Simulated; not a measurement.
**CdHgTe$_{2}$: computed properties**

All numbers below come from DFT PBE, scalar-relativistic, plane waves, PAW.

Settings: cutoff 420 eV, Γ-centred mesh 12×12×12 on the computed 4-atom cell, Gaussian smearing of 0.10 eV; no spin polarisation.

The structure is relaxed at this level of theory with its symmetry kept. Whether it is the stable form of this composition wasn't checked.

It takes space group R3m (No. 160, trigonal). The conventional cell has a = 4.695 Å, b = 4.695 Å, c = 22.957 Å, α = 90.00°, β = 90.00°, γ = 120.00°. Around Cd (site symmetry 3m) lie 4 Te at 2.87 Å. Hg (site symmetry 3m) is surrounded by 4 Te at 2.88 Å. Te (site symmetry 3m) is surrounded by 1 Cd at 2.87 Å and 3 Hg at 2.88 Å. Te (site symmetry 3m) has 3 Cd at 2.87 Å and 1 Hg at 2.88 Å as nearest neighbours.

- Volume per atom: 36.51 Å³
- Formation energy from the elements' standard states (Br, Hg as crystals; uncorrected): -0.317 eV/atom
- Kohn–Sham band gap: zero, with almost no states at the Fermi level
- Density of states at the Fermi level: 0.00 states/eV per cell (so small that it hangs on the mesh: a semimetal, or crossings between mesh points)
- Löwdin character within 0.5 eV of the Fermi level: Te 5p 89 %
- Bader charges (e): Cd (1 in the cell) 0.52, Hg (1 in the cell) 0.14, Te (1 in the cell) -0.23, Te (1 in the cell) -0.43

Spin-orbit coupling is left out, which matters for the bands of heavy elements.

Timing: 4 timed runs behind this took 10 s to 6 min of wall time each, on one thread of AMD EPYC 7R13 (Zen 3), where recorded. Among them: PBE single point, 6 min. Launch command of the longest: `dft run input.yaml --threads 1 --pin off --max-ram 2560MiB --backend cpu --events-out ev --progress --plain --runs-dir out`. Some hosts were shared, and the program was a development build.
